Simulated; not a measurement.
**Ge: relaxation, part 1 of 2**

Aim: relax Ge.

Computed with an electronic-structure code (DFT r2SCAN, scalar-relativistic, plane waves, PAW, unless a step's input says otherwise).

**Experimental background.**

The values are for bulk germanium in the cubic diamond structure (Fd-3m); all but the Raman line are taken from reference works and serve as general guides rather than fine tests. The room-temperature lattice constant is 0.5658 nm [5] and the density at 298 K is 5.3234 g/cm³ [6]; the two agree to within 0.1%. At room temperature the linear thermal expansion coefficient is 5.8 × 10⁻⁶ /K and the specific heat is 0.31 J/(g K) [7]. The room-temperature elastic constants are C11 = 1.289, C12 = 0.483 and C44 = 0.671, in units of 10¹² dyn/cm² [3]. Coherent inelastic neutron scattering at room temperature puts the zone-centre optical phonon at 9.02 ± 0.02 THz [1]. Micro-Raman scattering with 488 nm excitation gives 301 cm⁻¹ for the same mode in a bulk reference sample [8], which agrees within the neutron uncertainty. At X the neutron frequencies are 2.38 ± 0.02 THz (TA), 7.14 ± 0.02 THz (the degenerate LA/LO mode) and 8.17 ± 0.03 THz (TO) [1]. At L they are 1.87 ± 0.02 THz (TA), 6.63 ± 0.04 THz (LA), 7.27 ± 0.02 THz (the optical mode of L1 symmetry) and 8.55 ± 0.03 THz (TO) [1].

The fundamental gap is indirect, from Γ8 to L6, and magnetotransmission at 1.5 K gives 0.744 ± 0.001 eV [4]. The 1S indirect exciton, measured at 2.1 and 5.1 K, lies at 0.74046 ± 0.00003 eV [4], lower by the exciton binding energy of roughly 4 meV, so it is not itself the band gap. The direct gap at Γ, from magnetoabsorption, is 0.898 ± 0.001 eV at 1.5 K and 0.805 ± 0.001 eV at 293 K [4], a fall of 0.093 eV on warming. Electroreflectance at 10 K gives a valence-band spin-orbit splitting of 0.297 eV [4]. A static calculation without spin-orbit coupling misses the rise of the valence-band top by a third of this splitting, about 0.1 eV, as well as the zero-point lowering of the gaps, and both omissions make its gaps larger. The pressure coefficients are 5 × 10⁻⁶ eV cm²/kgf for the indirect gap and 12 × 10⁻⁶ eV cm²/kgf for the direct gap [9], or about 0.05 and 0.12 eV/GPa. The static dielectric constant at room temperature is 16.0 [7].

Cyclotron and magnetophonon resonance over 30–100 K give electron masses at the L minimum of 0.0807 ± 0.0008 m0 (transverse) and 1.57 ± 0.03 m0 (longitudinal) [2]. At 30 K the electron mass at Γ is 0.0380 ± 0.0005 m0 from piezomagnetoreflectance, and the split-off hole mass is 0.095 ± 0.007 m0 from piezomagnetoabsorption [2]. Cyclotron resonance at 4 K, with the field along [100], [110] and [111] in turn, gives heavy-hole masses of 0.284 ± 0.001, 0.352 ± 0.004 and 0.376 ± 0.001 m0, and light-hole masses of 0.0438 ± 0.0003, 0.0430 ± 0.0003 and 0.0426 ± 0.0002 m0 [2]. These hole masses describe orbits around the field direction, not the band curvature along it.

Sources

[1] a printed reference work, on heat capacities and phonon frequencies of group IV semiconductors
[2] a printed reference work, on effective masses and transport in group IV semiconductors
[3] a printed reference work, on silicon and semiconductor properties for mechanical sensors
[4] a printed reference work, on band gaps and excitons of Group IV semiconductors
[5] a printed reference work, on introduction to compound semiconductors and their properties
[6] a printed reference work, on unit conversions and silicon and germanium properties
[7] a printed reference work, on semiconductor property tables for germanium, silicon, gallium arsenide
[8] "Defect-free high Sn-content GeSn on insulator grown by rapid melting growth" (2016, doi:10.1038/srep38386)
[9] a printed reference work, on pressure dependence of semiconductor energy gaps

Compared below:

From “Tuning superconductivity in nanosecond laser annealed boron doped Si1-xGex epilayers”, 2024, arxiv:2404.02748, for a bulk crystal of Ge: lattice constant a 5.6578 Å.

How close the calculation comes is told below.

## 1. The structure to begin with

The structure is cubic, space group Fd-3m (No. 227). Conventional cell: a = 5.658 Å, b = 5.658 Å, c = 5.658 Å, α = 90.00°, β = 90.00°, γ = 90.00°. Ge (site symmetry -43m) is surrounded by 4 Ge at 2.45 Å.

Coordinates:

```cif
data_structure
_symmetry_space_group_name_H-M 'Fd-3m:1'
_symmetry_Int_Tables_number 227
_cell_length_a 5.6575
_cell_length_b 5.6575
_cell_length_c 5.6575
_cell_angle_alpha 90.000
_cell_angle_beta 90.000
_cell_angle_gamma 90.000
_cell_volume 181.09
loop_
_atom_site_label
_atom_site_type_symbol
_atom_site_symmetry_multiplicity
_atom_site_Wyckoff_symbol
_atom_site_fract_x
_atom_site_fract_y
_atom_site_fract_z
_atom_site_occupancy
Ge1 Ge 8 a 0.50000 0.00000 0.50000 1
```

Source of the structure: the Crystallography Open Database.

## 2. Probe: one point at the start

Contents of input.yaml:

```yaml
crystal:
  lattice:
    - [0.0, 2.82877, 2.82877]
    - [2.82877, 0.0, 2.82877]
    - [2.82877, 2.82877, 0.0]
  atoms:
    - { symbol: Ge, position: [0.5, 0.5, 0.5] }
    - { symbol: Ge, position: [0.75, 0.75, 0.75] }
basis:
  ecutwfc: 500
kpoints:
  mp_grid: { grid: [6, 6, 6] }
hamiltonian:
  xc: r2scan
scf:
  occupations: { method: gaussian, width: 0.1 }
output:
  forces: true
  stress: true
  eigenvalues: true
```

Started as:

```sh
$ dft run input.yaml --threads 4 --pin off --max-ram 12288MiB --backend cpu --events-out ev --progress --plain --runs-dir out
```

Log:

```text
[... 30 lines left out ...]
SCF 1 converged in 6 iterations: F = -8605.774178 eV  dr2 = 5.03e-11
SCF converged after 6 iterations
Free energy (F): -8605.774178 eV
Harris-Foulkes:  -8605.774178 eV  (|F-HF|=3.27e-11)
Internal energy: -8605.774167 eV  (E = F + TS)
E sigma→0 (E₀):  -8605.774172 eV
Entropy (-TS):   -0.000010 eV (-0.005 meV/atom)
Fermi energy:    8.611925 eV
--- Per-component energies (eV) ---
  E_band       = -317.392506
  E_kinetic    = 222.308012
  E_local      = -4944.343812  (includes V_loc(G=0)·N_el)
  E_nonlocal   = 840.306844
  E_hartree    = 2172.268393
  E_xc         = -138.297304
  E_vxc        = -135.931466  (∫ρ·V_xc dr)
  E_paw        = -4068.577110  (= ΣΔE_a)
  E_vpaw       = -651.886680  (= ΣTr[D̂ρ^β])
  E_aug_tail   = 0.000040  (compensation charges beyond the density's cutoff)
  E_vtau       = 7.617923  (kinetic-family band-sum trace: ∫τ·v_τ [+ j·A + Jᵃ·Aᵃ] dr)
  E_ewald      = -2687.267698
  E_core_change = -2.171532  (= ΣΔE_core)
  E_smearing   = -0.000010  (= −TS)
  E_closure    = -0.000000  (closes the sum)
  Σ components = -8605.774178   (vs F -8605.774178, Δ=0.00e0)
--- Forces (eV/Å), atoms counted from 1 ---
  atom   1  Ge     0.00000000     0.00000000     0.00000000
  atom   2  Ge    -0.00000000    -0.00000000     0.00000000
  max |Σ_I F_I| component: 5.55e-17 eV/Å
--- Stress (GPa, compression-positive) ---
        0.555723      -0.000000      -0.000000
        0.000000       0.555723      -0.000000
       -0.000000       0.000000       0.555723
  P = ⅓ Tr σ = 0.5557 GPa (5.557 kbar)
--- Band table (eV; the first three rows and the last of 16) ---
  k-point 0: bands = ["-17.0284", "-17.0284", "-17.0284", "-16.9890", "-16.9890", "-16.7687", "-16.7687", "-16.7687", "-16.7497", "-16.7497", "-4.9128", "8.3871", "8.3871", "8.3871", "8.8341", "11.1117", "11.1117", "11.1117"]
  k-point 1: bands = ["-17.0409", "-17.0409", "-17.0239", "-16.9706", "-16.9706", "-16.7844", "-16.7844", "-16.7740", "-16.7371", "-16.7371", "-4.5594", "5.1950", "7.8384", "7.8384", "9.6355", "11.8412", "11.8412", "12.9204"]
  k-point 2: bands = ["-17.0515", "-17.0515", "-17.0147", "-16.9503", "-16.9503", "-16.7982", "-16.7982", "-16.7848", "-16.7272", "-16.7272", "-3.5797", "2.1140", "7.1567", "7.1567", "9.0810", "12.4151", "12.4151", "15.9460"]
  k-point 15: bands = ["-17.0753", "-17.0753", "-16.9426", "-16.9426", "-16.8705", "-16.8705", "-16.8329", "-16.8329", "-16.6997", "-16.6997", "-0.7469", "-0.7469", "4.5077", "4.5077", "11.3738", "11.3738", "15.4154", "15.4154"]
```

Wall time 1.7 s (4 threads of Intel Xeon Platinum 8559C (Emerald Rapids), shared host); peak memory 0.48 GiB.

The probe gives pressure 0.6 GPa, largest force 0.00 eV/Å, gap on this mesh 0.45 eV. The gap decides the next run's mesh: 12×12×12 points and a smearing of 0.02 eV.

## 3. Relaxing cell and atoms

Edit input.yaml of step 2 so:

```diff
@@ -11,3 +11,3 @@
 kpoints:
-  mp_grid: { grid: [6, 6, 6] }
+  mp_grid: { grid: [12, 12, 12] }
 hamiltonian:
@@ -15,3 +15,3 @@
 scf:
-  occupations: { method: gaussian, width: 0.1 }
+  occupations: { method: gaussian, width: 0.02 }
 output:
@@ -20 +20,6 @@
   eigenvalues: true
+relax:
+  adjacent_minimum: "off"
+  f_tol: 0.005
+  max_steps: 80
+  cell: { stress_tol: 0.05 }
```

Started as:

```sh
$ dft run input.yaml --threads 4 --pin off --max-ram 12288MiB --backend cpu --events-out ev --progress --plain --runs-dir out
```

Log:

```text
Warning: RAYON_NUM_THREADS=4 ignored (pool sized by the plan → 4); use --threads N
Engine: dft, x86_64-unknown-linux-gnu
Pseudopotentials: kind: paw
Pseudopotential: Ge, paw, valence charge 14, recommended cutoff 500 eV (meta_gga), Ge.paw
Functional definition: r2SCAN
  parameter k0 = 0.174
  parameter k1 = 0.065
  parameter a1 = 4.9479
  exchange = r2scan_x(k0 = k0, k1 = k1, a1 = a1)
  correlation = r2scan_c
Crystal: 2 atoms, lattice volume = 45.271 Å³
Basis set: ecut = 500 eV, 1139 PW (Γ), exchange–correlation on 120×120×120 points (64 copies of the dense FFT grid, shifted against one another)
Bands: 18, of which v1, the nominal top of the filled ones, is band 14 counted from 1 (13 counted from 0)
Symmetry: 48 space group operations
Space group: Fd-3m (ITA 227), of the structure as read, at distance tolerance 3.6e-5 Å
k-points: 72 of 1728
Non-local potential: Ge, projectors of the file, l = 0: 2, l = 1: 2, l = 2: 3, l = 3: 1
PAW form: soft (Blöchl's): semilocal exchange-correlation on the pseudo side does not see the compensation charge
PAW frozen core: Ge, regenerated for the run's functional (the file was generated under x = pbe(κ = 0.804, μ = 0.2195149727645171), c = pbe(β = 0.06672455060314922))
PAW one-centre angular grid: Ge, 590 points (default); XC on 160 Gauss nodes
Initial density: superposition of atomic densities (neutral atoms: chi_scale 0, normalization atom), corrected by the library's trained network
Initial wavefunctions: pseudopotential atomic-orbital guess
Functional: x = r2scan, c = r2scan; τ floored in thin density (d = 2e-4 eV/Å³)
SCF iter   1: F=—  HF=-8605.802811 eV  |F-HF|=—  |Δ(HF+E_count)|=         —  Δρ=6.36e-3  dr2=5.80e-3  dr2_τ=4.54e-3  ethr=1.77e-3  ⟨swp⟩=6.0  Hψ=6036  notcnv=0
preconditioner: auto → none  [insulator: Δε(μ)=0.393 eV  Ē_g=24.440 eV  σ=0.020 eV  W_gap=1.00  n_scr=14 (ndim 8)  ℏωp=29.2 eV  f_vac=0.075  D(μ)=0.00/eV (n_scr^D=0)  ε∞_Penn≈2.4]
SCF iter   2: F=—  HF=-8605.812568 eV  |F-HF|=—  |Δ(HF+E_count)|=   9.76e-3  Δρ=1.37e-3  dr2=4.68e-4  dr2_τ=2.41e-5  ethr=2.07e-5  ⟨swp⟩=2.5  Hψ=3211  notcnv=0
SCF iter   3: F=—  HF=-8605.812557 eV  |F-HF|=—  |Δ(HF+E_count)|=   1.10e-5  Δρ=9.81e-4  dr2=1.33e-4  dr2_τ=1.67e-6  ethr=1.67e-6  ⟨swp⟩=2.0  Hψ=2193  notcnv=0
SCF iter   4: F=—  HF=-8605.812611 eV  |F-HF|=—  |Δ(HF+E_count)|=   5.35e-5  Δρ=4.73e-5  dr2=6.48e-7  dr2_τ=2.29e-8  ethr=4.75e-7  ⟨swp⟩=2.2  Hψ=1662  notcnv=0
SCF iter   5: F=—  HF=-8605.812609 eV  |F-HF|=—  |Δ(HF+E_count)|=   1.43e-6  Δρ=9.14e-6  dr2=2.07e-8  dr2_τ=1.98e-10  ethr=2.32e-9  ⟨swp⟩=2.0  Hψ=2304  notcnv=0
SCF iter   6: F=-8605.812609 eV  HF=-8605.812609 eV  |F-HF|=1.13e-10  |Δ(HF+E_count)|=   1.02e-8  Δρ=1.32e-6  dr2=5.08e-10  dr2_τ=2.06e-11  ethr=7.40e-11  ⟨swp⟩=1.3  Hψ=3923  notcnv=0
SCF 1 converged in 6 iterations: F = -8605.812609 eV  dr2 = 5.08e-10
relax step   1: F+E_penalty+E_count = -8605.81260929 eV  Δ(F+E_penalty+E_count) = +0.000e0 eV  max|allowed force component| = 1.156e-17 eV/Å  Δτ_max = 0.0000 Å  P = +0.676 GPa  Ω = 45.271 Å³  (6 SCF iters, dr2 threshold 1.00e-7 eV, accepted)
Crystal: 2 atoms, lattice volume = 45.634 Å³
Initial density: handed on by an earlier stage of this run
Initial wavefunctions: those handed on with the density
iter 1 solved again at ethr=2.53e-7 eV; its pass at ethr=3.10e-3 eV (dr2=7.09e-5 eV) is discarded
SCF iter   1: F=—  HF=-8605.812830 eV  |F-HF|=—  |Δ(HF+E_count)|=         —  Δρ=2.92e-4  dr2=5.87e-5  dr2_τ=1.28e-4  ethr=2.53e-7  ⟨swp⟩=2.0  Hψ=7258  notcnv=0
preconditioner: auto → none  [insulator: Δε(μ)=0.377 eV  Ē_g=24.251 eV  σ=0.020 eV  W_gap=1.00  n_scr=14 (ndim 8)  ℏωp=29.1 eV  f_vac=0.077  D(μ)=0.00/eV (n_scr^D=0)  ε∞_Penn≈2.4]
SCF iter   2: F=—  HF=-8605.813355 eV  |F-HF|=—  |Δ(HF+E_count)|=   5.25e-4  Δρ=1.96e-4  dr2=1.78e-5  dr2_τ=1.06e-7  ethr=2.10e-7  ⟨swp⟩=3.0  Hψ=2490  notcnv=0
SCF iter   3: F=—  HF=-8605.813361 eV  |F-HF|=—  |Δ(HF+E_count)|=   6.54e-6  Δρ=6.63e-5  dr2=1.04e-6  dr2_τ=5.09e-8  ethr=6.35e-8  ⟨swp⟩=2.0  Hψ=2304  notcnv=0
SCF iter   4: F=-8605.813359 eV  HF=-8605.813359 eV  |F-HF|=2.81e-9  |Δ(HF+E_count)|=   1.75e-6  Δρ=1.55e-5  dr2=1.13e-7  dr2_τ=2.04e-9  ethr=7.14e-10  ⟨swp⟩=5.3  Hψ=5918  notcnv=0
SCF 2 converged in 4 iterations: F = -8605.813359 eV  dr2 = 1.13e-7
relax step   2: F+E_penalty+E_count = -8605.81335943 eV  Δ(F+E_penalty+E_count) = -7.501e-4 eV  max|allowed force component| = 5.204e-17 eV/Å  Δτ_max = 0.0000 Å  P = +0.092 GPa  Ω = 45.634 Å³  energy of the carried Pulay correction = -1.146e-4 eV  (4 SCF iters, dr2 threshold 2.00e-7 eV, accepted)
Crystal: 2 atoms, lattice volume = 45.692 Å³
Basis set: ecut = 500 eV, 1211 PW (Γ), exchange–correlation on 120×120×120 points (64 copies of the dense FFT grid, shifted against one another)
iter 1 solved again at ethr=4.43e-9 eV; its pass at ethr=3.10e-3 eV (dr2=1.24e-6 eV) is discarded
SCF iter   1: F=—  HF=-8605.813346 eV  |F-HF|=—  |Δ(HF+E_count)|=         —  Δρ=3.57e-5  dr2=8.58e-7  dr2_τ=3.18e-6  ethr=4.43e-9  ⟨swp⟩=2.0  Hψ=7244  notcnv=0
preconditioner: auto → none  [insulator: Δε(μ)=0.356 eV  Ē_g=24.249 eV  σ=0.020 eV  W_gap=1.00  n_scr=14 (ndim 8)  ℏωp=29.1 eV  f_vac=0.074  D(μ)=0.00/eV (n_scr^D=0)  ε∞_Penn≈2.4]
SCF iter   2: F=—  HF=-8605.813358 eV  |F-HF|=—  |Δ(HF+E_count)|=   1.19e-5  Δρ=2.59e-5  dr2=2.95e-7  dr2_τ=2.27e-9  ethr=3.07e-9  ⟨swp⟩=2.0  Hψ=2304  notcnv=0
SCF iter   3: F=—  HF=-8605.813358 eV  |F-HF|=—  |Δ(HF+E_count)|=   1.60e-7  Δρ=9.50e-6  dr2=2.00e-8  dr2_τ=1.07e-9  ethr=7.61e-11  ⟨swp⟩=3.0  Hψ=5136  notcnv=0
SCF iter   4: F=-8605.813358 eV  HF=-8605.813358 eV  |F-HF|=5.64e-11  |Δ(HF+E_count)|=   3.36e-8  Δρ=2.49e-6  dr2=2.72e-9  dr2_τ=4.60e-11  ethr=7.14e-11  ⟨swp⟩=4.0  Hψ=4603  notcnv=0
SCF 3 converged in 4 iterations: F = -8605.813358 eV  dr2 = 2.72e-9
relax step   3: F+E_penalty+E_count = -8605.81335807 eV  Δ(F+E_penalty+E_count) = +1.358e-6 eV  max|allowed force component| = 2.313e-17 eV/Å  Δτ_max = 0.0000 Å  P = +0.001 GPa  Ω = 45.692 Å³  energy of the carried Pulay correction = -1.328e-4 eV  (4 SCF iters, dr2 threshold 2.13e-8 eV, accepted)
Initial wavefunctions: pseudopotential atomic-orbital guess (no wavefunctions were taken with the density)
iter 1 solved again at ethr=1.55e-7 eV; its pass at ethr=3.10e-3 eV (dr2=4.33e-5 eV) is discarded
SCF iter   1: F=—  HF=-8605.813476 eV  |F-HF|=—  |Δ(HF+E_count)|=         —  Δρ=5.24e-5  dr2=2.68e-8  dr2_τ=2.35e-8  ethr=1.55e-7  ⟨swp⟩=3.0  Hψ=9147  notcnv=0
preconditioner: auto → none  [insulator: Δε(μ)=0.355 eV  Ē_g=24.249 eV  σ=0.020 eV  W_gap=1.00  n_scr=14 (ndim 8)  ℏωp=29.1 eV  f_vac=0.074  D(μ)=0.00/eV (n_scr^D=0)  ε∞_Penn≈2.4]
SCF iter   2: F=—  HF=-8605.813484 eV  |F-HF|=—  |Δ(HF+E_count)|=   8.07e-6  Δρ=2.67e-5  dr2=1.19e-8  dr2_τ=7.08e-8  ethr=9.58e-11  ⟨swp⟩=2.0  Hψ=2304  notcnv=0
SCF iter   3: F=—  HF=-8605.813486 eV  |F-HF|=—  |Δ(HF+E_count)|=   1.23e-6  Δρ=7.92e-6  dr2=6.65e-10  dr2_τ=6.43e-9  ethr=4.24e-11  ⟨swp⟩=2.0  Hψ=2287  notcnv=0
SCF iter   4: F=—  HF=-8605.813486 eV  |F-HF|=—  |Δ(HF+E_count)|=   1.37e-7  Δρ=4.35e-7  dr2=3.25e-11  dr2_τ=6.66e-12  ethr=2.37e-12  ⟨swp⟩=2.0  Hψ=2306  notcnv=0
SCF iter   5: F=-8605.813486 eV  HF=-8605.813486 eV  |F-HF|=3.64e-12  |Δ(HF+E_count)|=  6.55e-11  Δρ=1.05e-7  dr2=6.81e-13  dr2_τ=7.51e-13  ethr=1.00e-12  ⟨swp⟩=5.0  Hψ=5294  notcnv=0
SCF 4 converged in 5 iterations: F = -8605.813486 eV  dr2 = 6.81e-13
relax step   4: F+E_penalty+E_count = -8605.81348575 eV  Δ(F+E_penalty+E_count) = -1.277e-4 eV  max|allowed force component| = 7.401e-17 eV/Å  Δτ_max = 0.0000 Å  P = +0.003 GPa  Ω = 45.692 Å³  stress off target by 3.10e-3 GPa  SCF on the basis re-selected at this cell (its energy is not comparable with the rows above)  (5 SCF iters)
basis re-selected at this cell: Δ(F+E_penalty+E_count) = -1.277e-4 eV, ΔP = +0.002 GPa vs the last step (what re-selecting the basis moved, of the pressure what is left beyond the Pulay correction that the steps carried, after the strain that the cell walked since its last selection, with what the two solves' SCF thresholds leave and, on support functions, any second-order correction that the steps lacked; it is no measure of the basis error at this ecutwfc). This SCF's stress stands 3.10e-3 GPa from its target on what of the cell is left free (relax.cell.stress_tol is 5.00e-2 GPa) and its largest allowed force component is 7.40e-17 eV/Å (relax.f_tol is 5.00e-3 eV/Å): within both
SCF converged after 5 iterations
Free energy (F): -8605.813486 eV
Harris-Foulkes:  -8605.813486 eV  (|F-HF|=3.64e-12)
Internal energy: -8605.813486 eV  (E = F + TS)
E sigma→0 (E₀):  -8605.813486 eV
Fermi energy:    8.435029 eV
--- Per-component energies (eV) ---
  E_band       = -320.638699
  E_kinetic    = 221.951209
  E_local      = -4957.116090  (includes V_loc(G=0)·N_el)
  E_nonlocal   = 839.937561
  E_hartree    = 2176.975609
  E_xc         = -138.185932
  E_vxc        = -135.792750  (∫ρ·V_xc dr)
  E_paw        = -4068.206976  (= ΣΔE_a)
  E_vpaw       = -651.199333  (= ΣTr[D̂ρ^β])
  E_aug_tail   = 0.000037  (compensation charges beyond the density's cutoff)
  E_vtau       = 7.629501  (kinetic-family band-sum trace: ∫τ·v_τ [+ j·A + Jᵃ·Aᵃ] dr)
  E_ewald      = -2678.997373
  E_core_change = -2.171532  (= ΣΔE_core)
  E_smearing   = -0.000000  (= −TS)
  E_closure    = 0.000000  (closes the sum)
  Σ components = -8605.813486   (vs F -8605.813486, Δ=0.00e0)
--- Forces (eV/Å), atoms counted from 1 ---
  atom   1  Ge    -0.00000000     0.00000000    -0.00000000
  atom   2  Ge     0.00000000    -0.00000000    -0.00000000
  max |Σ_I F_I| component: 5.55e-17 eV/Å
--- Stress (GPa, compression-positive) ---
        0.003100      -0.000000      -0.000000
       -0.000000       0.003100      -0.000000
       -0.000000      -0.000000       0.003100
  P = ⅓ Tr σ = 0.0031 GPa (0.031 kbar)
--- Band table (eV; the first three rows and the last of 72) ---
  k-point 0: bands = ["-17.1466", "-17.1466", "-17.1466", "-17.1078", "-17.1078", "-16.8926", "-16.8926", "-16.8926", "-16.8745", "-16.8745", "-4.9710", "8.2571", "8.2571", "8.2571", "8.6117", "10.9797", "10.9797", "10.9797"]
  k-point 1: bands = ["-17.1509", "-17.1509", "-17.1454", "-17.1018", "-17.1018", "-16.8984", "-16.8984", "-16.8940", "-16.8696", "-16.8696", "-4.8826", "6.7755", "8.0844", "8.0844", "9.4683", "11.2112", "11.2112", "11.4226"]
  k-point 2: bands = ["-17.1587", "-17.1587", "-17.1422", "-17.0898", "-17.0898", "-16.9081", "-16.9081", "-16.8978", "-16.8620", "-16.8620", "-4.6208", "5.0624", "7.7151", "7.7151", "9.4652", "11.7018", "11.7018", "12.7466"]
  k-point 71: bands = ["-17.1954", "-17.1954", "-17.0493", "-17.0493", "-16.9969", "-16.9969", "-16.9638", "-16.9638", "-16.8227", "-16.8227", "-0.8180", "-0.8180", "4.2483", "4.2483", "12.9207", "12.9207", "13.3152", "13.3152"]
--- Relaxed structure (3 steps of the walk, 3 accepted, 1 SCFs on fresh bases) ---
  F+E_penalty+E_count = -8605.81348575 eV   max|allowed force component| = 7.401e-17 eV/Å   (the final SCF, on the basis selected at the relaxed cell)
  cell:  # Å, volume = 45.6919 Å³
    - [-2.706916392475782e-34, 2.837502687013905, 2.837502687013905]
    - [2.837502687013905, -2.6750703172701844e-34, 2.837502687013905]
    - [2.837502687013905, 2.837502687013905, 7.324597297287411e-35]
  atoms:
    - { symbol: Ge, position: [0.5, 0.5, 0.5] }
    - { symbol: Ge, position: [0.7499999999999999, 0.7499999999999999, 0.7499999999999999] }
```

Wall time 4.7 s (4 threads of Intel Xeon Platinum 8559C (Emerald Rapids), shared host); peak memory 0.56 GiB.

Relaxation path:

```
step  E - E(step 1) (eV/cell)  largest force component (eV/Å)  pressure (GPa)  volume (Å³)
   1                   0.0000                          0.0000            0.68        45.27
   2                  -0.0007                          0.0000            0.09        45.63
   3                  -0.0007                          0.0000            0.00        45.69
   4                  -0.0009                          0.0000            0.00        45.69
```

Step 1 is the start. Step 4 repeats the geometry before it on a plane-wave basis chosen anew for that cell, so its energy need not be comparable with the rows above.

Lengths and angles in the start's conventional setting:

|  | before | after | change |
| --- | --- | --- | --- |
| a (Å) | 5.658 | 5.675 | +0.3 % |
| b (Å) | 5.658 | 5.675 | +0.3 % |
| c (Å) | 5.658 | 5.675 | +0.3 % |
| volume (Å³/atom) | 22.64 | 22.85 | +0.9 % |
| shortest distance (Å) | 2.450 | 2.457 | +0.3 % |
| space group (0.01 Å) | Fd-3m | Fd-3m | same |

The run keeps the 48 symmetry operations of the start, so it could not have lowered the symmetry.

(Continued in part 2 of 2.)
